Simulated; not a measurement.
Input and command of a calculation (plane waves; scalar-relativistic PAW potentials unless the input names others):

```yaml
crystal:
  lattice:
    - [2.9764078238, 0.0, 0.0]
    - [0.0, 2.9764078238, 0.0]
    - [0.0, 0.0, 27.3210195594]
  atoms:
    - { symbol: Ru, position: [0.5, 0.5, 0.3111157687] }
    - { symbol: Al, position: [0.0, 0.0, 0.3655867927] }
    - { symbol: Ru, position: [0.5, 0.5, 0.4200578167] }
    - { symbol: Al, position: [0.0003128115, -0.0001255259, 0.4744953172] }
    - { symbol: Ru, position: [0.5000403535, 0.4998457603, 0.5278219509] }
    - { symbol: Al, position: [0.0018071784, -0.0004528478, 0.5839804127] }
    - { symbol: O, position: [-0.0060995063, 0.5001324355, 0.6319441674] }
    - { symbol: H, position: [-0.2868390126, 0.5001735812, 0.6510716932] }
basis:
  ecutwfc: 420
kpoints:
  mp_grid: { grid: [10, 10, 1] }
hamiltonian:
  xc: pbesol
  pseudopotentials: { kind: nc }
scf:
  occupations: { method: gaussian, width: 0.1 }
  max_iter: 50
output:
  forces: true
  eigenvalues: true
efield:
  axis: 3
  dipole_correction: true
  ramp_width: 0.04
magnetization:
  spin_polarized: true
  spin_orbit: true
```

```bash
dft run input.yaml --threads 2 --pin off --max-ram 5120MiB --backend cpu --events-out ev --progress --plain --runs-dir out
```

Task: Will this input run?

Result: The program refuses it, because of spin-orbit coupling on scalar files and without noncollinear: true (magnetization: not typed → {"spin_polarized": true, "spin_orbit": true}; hamiltonian.pseudopotentials: not typed → {"kind": "nc"}). Without those keys it is accepted.

Abridged log:
```
Error: 2 input errors — fix all and re-run
  1. inconsistent input (magnetization.spin_orbit, magnetization.noncollinear): true requires noncollinear: true — spin–orbit coupling acts on 2-spinor wavefunctions; set both flags
  2. inconsistent input (magnetization.spin_orbit, hamiltonian.pseudopotentials.kind): true requires a fully-relativistic hamiltonian.pseudopotentials.kind (nc_fr or paw_fr), or kind: all_electron without datasets and paw, which then solves Dirac's equation on LAPW. paw_fr resolves this project's PAW files (source: dft) by j as it reads them
```